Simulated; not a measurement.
The system is CaPb3.

```
Pb Ca
1.0
     4.89100    0.00000    0.00000
     0.00000    4.89100    0.00000
     0.00000    0.00000    4.89100
Pb Ca
3 1
Direct
  0.50000 0.50000 0.00000
  0.50000 0.00000 0.50000
  0.00000 0.50000 0.50000
  0.00000 0.00000 0.00000
```

| Quantity | Value |
| --- | --- |
| Program | unnamed code |
| Task | single point |
| Functional | PBE |
| Potentials or basis | built-in PAW |
| Cutoff | 420 eV (not typed: the program's choice for these potentials) |
| k mesh | 6 × 6 × 6 |
| Occupations | fermi-dirac, width 0.05 eV |
| Spin | no spin polarisation |

On this cell: pressure 1.8 GPa; largest force zero by symmetry; band gap on the k mesh none (metal or under the smearing width).

The same run follows on a disturbed copy (atoms moved at random, drawn with an rms of 0.05 Å):

```
Pb Ca
1.0
     4.89100    0.00000    0.00000
     0.00000    4.89100    0.00000
     0.00000    0.00000    4.89100
Pb Ca
3 1
Direct
  0.50062 0.51053 0.99464
  0.49586 0.99979 0.49938
  0.99999 0.51026 0.48807
  0.00379 0.99740 0.99841
```

Q: What changes?

A: The energy (extrapolated to zero smearing) moves by +3.0 meV/atom; pressure 1.8 GPa; largest force 0.247 eV/Å; band gap on the k mesh none (metal or under the smearing width).

Forces in eV/Å, atoms in the order of the input:
```
Pb   0.031 -0.139 -0.012
Pb   0.074  0.058 -0.010
Pb  -0.016 -0.138  0.095
Ca  -0.088  0.219 -0.074
```

Stress tensor (GPa, compression positive):
```
 1.85  0.00  0.00
 0.00  1.84 -0.05
 0.00 -0.05  1.85
```

Of two timed runs behind this (PBE single point; inputs of 4 atoms), the shorter took 2.5 s of wall time and the longer 20 s, on 2 threads of Arm Neoverse V1. Launch command: `dft run input.yaml --threads 2 --pin off --max-ram 5120MiB --backend cpu --events-out ev --progress --plain --runs-dir out`. The hosts were shared with other jobs. The program was a development build.
